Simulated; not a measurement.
# BaCd: single points about a listed cell

Aim: see how energy, forces, stress and gap of BaCd answer to swapped elements, distortions that keep the symmetry. Nothing is relaxed unless a step says so.

Program: an electronic-structure code. Level of theory: DFT PBE, scalar-relativistic, plane waves, PAW. These are calculated values, not measurements.

3 further runs of the same task are left out: 2 for a known fault of the program, 1 set aside as unsound or not needed.

### 1 Starting point

Symmetry: Pm-3m, No. 221, cubic system. Conventional cell: a = 4.252 Å, b = 4.252 Å, c = 4.252 Å, α = 90.00°, β = 90.00°, γ = 90.00°. Around Ba (site symmetry m-3m) lie 8 Cd at 3.68 Å. Cd (site symmetry m-3m) is surrounded by 8 Ba at 3.68 Å.

Structure file:

```
Ba Cd
1.0
     4.25197    0.00000    0.00000
     0.00000    4.25197    0.00000
     0.00000    0.00000    4.25197
Ba Cd
1 1
Direct
  0.00000 0.00000 0.00000
  0.50000 0.50000 0.50000
```

The structure comes from the Materials Project (structure only).

### 2 A change within the space group

Against the listed cell: strain xx, yy, zz, yz, xz, xy = -2.0, -2.0, -2.0, +0.0, +0.0, +0.0 %.

input.yaml

```yaml
crystal:
  lattice:
    - [4.1652756624, 0.0, 0.0]
    - [0.0, 4.1652756624, 0.0]
    - [0.0, 0.0, 4.1652756624]
  atoms:
    - { symbol: Ba, position: [0.0, 0.0, 0.0] }
    - { symbol: Cd, position: [0.5, 0.5, 0.5] }
basis:
  ecutwfc: 420
kpoints:
  mp_grid: { grid: [10, 10, 10] }
hamiltonian:
  xc: pbe
scf:
  occupations: { method: gaussian, width: 0.1 }
output:
  forces: true
  stress: true
  eigenvalues: true
  populations: true
  write_density: true
  write_potential: true
  elf: true
  volumetric_format: npy
```

On the command line:

```console
> dft run input.yaml --threads 1 --pin off --max-ram 1331MiB --backend cpu --events-out ev --progress --plain --runs-dir out
```

The log of the run, shortened:

```text
Warning: RAYON_NUM_THREADS=1 ignored (pool sized by the plan → 1); use --threads N
[...]
Pseudopotentials: kind: paw
Pseudopotential: Ba, paw, valence charge 10, recommended cutoff 420 eV (normal), Ba.paw
Pseudopotential: Cd, paw, valence charge 20, recommended cutoff 420 eV (normal), Cd.paw
Functional definition: PBE
[...]
Crystal: 2 atoms, lattice volume = 72.266 Å³
Basis set: ecut = 420 eV, 1365 PW (Γ), exchange–correlation on 60×60×60 points (8 copies of the dense FFT grid, shifted against one another)
Bands: 19, of which v1, the nominal top of the filled ones, is band 15 counted from 1 (14 counted from 0)
Symmetry: 48 space group operations
Space group: Pm-3m (ITA 221), of the structure as read, at distance tolerance 4.2e-5 Å
k-points: 56 of 1000
[...]
SCF iter   1: F=—  HF=-14204.645907 eV  |F-HF|=—  |Δ(HF+E_count)|=         —  Δρ=1.01e-3  dr2=1.47e-3  ethr=1.77e-3  ⟨swp⟩=7.3  Hψ=6095  notcnv=0
[...]
SCF iter   6: F=-14204.645376 eV  HF=-14204.645376 eV  |F-HF|=1.07e-8  |Δ(HF+E_count)|=   5.10e-8  Δρ=3.89e-6  dr2=1.10e-8  ethr=3.33e-10  ⟨swp⟩=12.4  Hψ=9131  notcnv=0
[...]
SCF converged after 6 iterations
Free energy (F): -14204.645376 eV
[...]
E sigma→0 (E₀):  -14204.640998 eV
Entropy (-TS):   -0.008757 eV (-4.379 meV/atom)
Fermi energy:    9.475077 eV
[...]
--- Forces (eV/Å), atoms counted from 1 ---
  atom   1  Ba     0.00000000     0.00000000    -0.00000000
  atom   2  Cd     0.00000000     0.00000000     0.00000000
[...]
--- Stress (GPa, compression-positive) ---
        1.611666       0.000000       0.000000
        0.000000       1.611666       0.000000
        0.000000       0.000000       1.611666
  P = ⅓ Tr σ = 1.6117 GPa (16.117 kbar)
--- Band table (eV; the first three rows and the last of 56) ---
  k-point 0: bands = ["-93.1979", "-54.2408", "-54.2408", "-54.2408", "-18.8029", "-3.8317", "-3.8317", "-3.8317", "0.8584", "0.8584", "0.9632", "0.9632", "0.9632", "4.2858", "10.1507", "10.1507", "13.1726", "13.1726", "13.1726"]
[...]
--- Löwdin populations: 2 sites ---
  site symbol       q [e]
     0     Ba      9.2017
     1     Cd     19.6689
  spilling = 0.037647 (of n_electrons = 30.000000)
```

It took 2.8 s on 1 thread of an x86-64 CPU, shared host; peak memory 0.4 GiB.

By site:

| atom | Löwdin electrons |
| --- | --- |
| Ba1 | 9.20 |
| Cd2 | 19.67 |

The Löwdin counts miss 1.13 of the 30 electrons, which the atomic orbitals do not span, so they are no charges.

Density in a lattice plane of the grid's cell (edges 4.17 and 4.17 Å, at 0.000 of the third edge), which holds Ba.

Ten even steps from ' ' (0.04 e/Å³) to '@' (1.37 e/Å³):
```
::--**@@@@##==::                  ::==##@@@@**--
**##@@@@%%**--..                  ..--**%%@@@@##
@@@@@@%%**==::..                  ..::==**%%@@@@
%%%%##++==::..                      ..::==++##%%
====----::..                          ..::----==
::......                                  ......
                                                
                                                
                                                
                                                
                                                
                                                
                                                
::......                                  ......
====----::..                          ..::----==
%%%%##++==::..                      ..::==++##%%
@@@@@@%%**==::..                  ..::==**%%@@@@
**##@@@@%%**--..                  ..--**%%@@@@##
::--**@@@@##==::                  ::==##@@@@**--
..::++%%@@##==::                  ::==##@@%%++::
```
Columns run along the first of these edges and rows up along the second, over one cell in 24 and 20 even steps from the bottom left corner. Atoms in the plane (fractional): Ba at (0.00, 0.00).

ELF in the same plane.

Ten even steps from '0' (0.01) to '9' (0.87):
```
002699963100000136999620
236899852000000025899863
889999741000000014799998
999987421001110012478999
998764210112221101246789
665431111122322111113456
222110111233333211101122
000000112334443321100000
000001123344444332110000
000001223344444332210000
000001123344444332110000
000000112334443321100000
222110111233333211101122
665431111122322111113456
998764210112221101246789
999987421001110012478999
889999741000000014799998
236899852000000025899863
002699963100000136999620
001599973100000137999510
```
Columns run along the first of these edges and rows up along the second, over one cell in 24 and 20 even steps from the bottom left corner. Atoms in the plane (fractional): Ba at (0.00, 0.00).

Both are smooth fields of the valence electrons: close to the nuclei they are not physical.

### 3 Changed: mp_grid.grid [5, 5, 5], accuracy high

Edit input.yaml of step 2 so:

```diff
@@ -11,3 +11,3 @@
 kpoints:
-  mp_grid: { grid: [10, 10, 10] }
+  mp_grid: { grid: [5, 5, 5] }
 hamiltonian:
@@ -18,8 +18,4 @@
   forces: true
+  eigenvalues: true
   stress: true
-  eigenvalues: true
-  populations: true
-  write_density: true
-  write_potential: true
-  elf: true
-  volumetric_format: npy
+accuracy: high
```

On the command line:

```console
> dft run input.yaml --threads 1 --pin off --max-ram 1331MiB --backend cpu --events-out ev --progress --plain --runs-dir out
```

The log of the run, shortened:

```text
Warning: RAYON_NUM_THREADS=1 ignored (pool sized by the plan → 1); use --threads N
[...]
[... 4 set-up lines as earlier in the session ...]
[...]
Crystal: 2 atoms, lattice volume = 72.266 Å³
Basis set: ecut = 420 eV, 1365 PW (Γ), exchange–correlation on 64×64×64 points (8 copies of the dense FFT grid, shifted against one another)
Bands: 19, of which v1, the nominal top of the filled ones, is band 15 counted from 1 (14 counted from 0)
[... 2 set-up lines as earlier in the session ...]
k-points: 10 of 125
[...]
SCF iter   1: F=—  HF=-14204.650340 eV  |F-HF|=—  |Δ(HF+E_count)|=         —  Δρ=1.45e-3  dr2=2.97e-3  ethr=1.77e-3  ⟨swp⟩=7.6  Hψ=1074  notcnv=0
[...]
SCF iter   8: F=-14204.649496 eV  HF=-14204.649496 eV  |F-HF|=0.00e0  |Δ(HF+E_count)|=  1.15e-10  Δρ=9.96e-8  dr2=6.58e-12  ethr=1.00e-12  ⟨swp⟩=6.7  Hψ=982  notcnv=0
[...]
SCF converged after 8 iterations
Free energy (F): -14204.649496 eV
[...]
E sigma→0 (E₀):  -14204.645374 eV
Entropy (-TS):   -0.008244 eV (-4.122 meV/atom)
Fermi energy:    9.495873 eV
[...]
--- Forces (eV/Å), atoms counted from 1 ---
  atom   1  Ba    -0.00000000     0.00000000    -0.00000000
  atom   2  Cd     0.00000000    -0.00000000    -0.00000000
[...]
--- Stress (GPa, compression-positive) ---
        1.725735       0.000000       0.000000
       -0.000000       1.725735       0.000000
       -0.000000       0.000000       1.725735
  P = ⅓ Tr σ = 1.7257 GPa (17.257 kbar)
--- Band table (eV; the first three rows and the last of 10) ---
  k-point 0: bands = ["-93.2001", "-54.2426", "-54.2426", "-54.2426", "-18.8158", "-3.8446", "-3.8446", "-3.8446", "0.8595", "0.8595", "0.9636", "0.9636", "0.9636", "4.2883", "10.1476", "10.1476", "13.1737", "13.1737", "13.1737"]
[...]
```

It took 0.75 s on 1 thread of an x86-64 CPU, shared host; peak memory 0.34 GiB.

| run | ending | energy change | pressure (GPa) | gap (eV) | force (eV/Å) | cycles | time |
| --- | --- | --- | --- | --- | --- | --- | --- |
| step 2 | converged | 0 | 1.6 | 0.00 | 0.00 | 6 | 2.8 s |
| variant | converged | -2.1 meV/atom | 1.7 | 0.00 | 0.00 | 8 | 0.75 s |

Changing the k-point mesh and accuracy level moves the energy by -2.1 meV/atom.

### 4 Substitution of an element, cell strained: Cd → Zn, first probe

The change: Zn takes all sites of Cd, and lengths are scaled by 0.963 as a first guess of the size; strain xx, yy, zz, yz, xz, xy = -0.3, -0.3, -0.3, +0.0, +0.0, +0.0 %.

input.yaml

```yaml
crystal:
  lattice:
    - [4.0851486094, 0.0, 0.0]
    - [0.0, 4.0851486094, 0.0]
    - [0.0, 0.0, 4.0851486094]
  atoms:
    - { symbol: Ba, position: [0.0, 0.0, 0.0] }
    - { symbol: Zn, position: [0.5, 0.5, 0.5] }
basis:
  ecutwfc: 420
kpoints:
  mp_grid: { grid: [4, 4, 4] }
hamiltonian:
  xc: pbe
scf:
  occupations: { method: gaussian, width: 0.1 }
output:
  forces: true
  stress: true
  eigenvalues: true
```

On the command line:

```console
> dft run input.yaml --threads 1 --pin off --max-ram 1331MiB --backend cpu --events-out ev --progress --plain --runs-dir out
```

The log of the run, shortened:

```text
Warning: RAYON_NUM_THREADS=1 ignored (pool sized by the plan → 1); use --threads N
[...]
[... 2 set-up lines as earlier in the session ...]
Pseudopotential: Zn, paw, valence charge 12, recommended cutoff 420 eV (normal), Zn.paw
[... 1 set-up line as earlier in the session ...]
[...]
Crystal: 2 atoms, lattice volume = 68.175 Å³
Basis set: ecut = 420 eV, 1357 PW (Γ), exchange–correlation on 60×60×60 points (8 copies of the dense FFT grid, shifted against one another)
Bands: 15, of which v1, the nominal top of the filled ones, is band 11 counted from 1 (10 counted from 0)
[... 1 set-up line as earlier in the session ...]
Space group: Pm-3m (ITA 221), of the structure as read, at distance tolerance 4.1e-5 Å
k-points: 10 of 64
[...]
SCF iter   1: F=—  HF=-9268.911180 eV  |F-HF|=—  |Δ(HF+E_count)|=         —  Δρ=1.08e-3  dr2=4.67e-4  ethr=1.77e-3  ⟨swp⟩=7.4  Hψ=978  notcnv=0
[...]
SCF iter   8: F=-9268.911260 eV  HF=-9268.911260 eV  |F-HF|=3.09e-10  |Δ(HF+E_count)|=   1.64e-7  Δρ=1.16e-6  dr2=7.59e-10  ethr=4.55e-10  ⟨swp⟩=3.5  Hψ=639  notcnv=0
[...]
SCF converged after 8 iterations
Free energy (F): -9268.911260 eV
[...]
E sigma→0 (E₀):  -9268.902542 eV
Entropy (-TS):   -0.017437 eV (-8.718 meV/atom)
Fermi energy:    7.690560 eV
[...]
--- Forces (eV/Å), atoms counted from 1 ---
  atom   1  Ba    -0.00000000     0.00000000     0.00000000
  atom   2  Zn     0.00000000     0.00000000     0.00000000
[...]
--- Stress (GPa, compression-positive) ---
       -0.241915       0.000000       0.000000
        0.000000      -0.241915       0.000000
        0.000000       0.000000      -0.241915
  P = ⅓ Tr σ = -0.2419 GPa (-2.419 kbar)
--- Band table (eV; the first three rows and the last of 10) ---
  k-point 0: bands = ["-20.4818", "-5.4634", "-5.4634", "-5.4634", "0.7832", "0.7832", "0.8478", "0.8478", "0.8478", "2.4751", "8.3528", "8.3528", "11.3631", "11.3631", "11.3631"]
[...]
```

Run time: 0.65 s. Hardware: 1 thread of an x86-64 CPU, shared host; peak memory 0.36 GiB.

(Continued in part 2 of 2.)
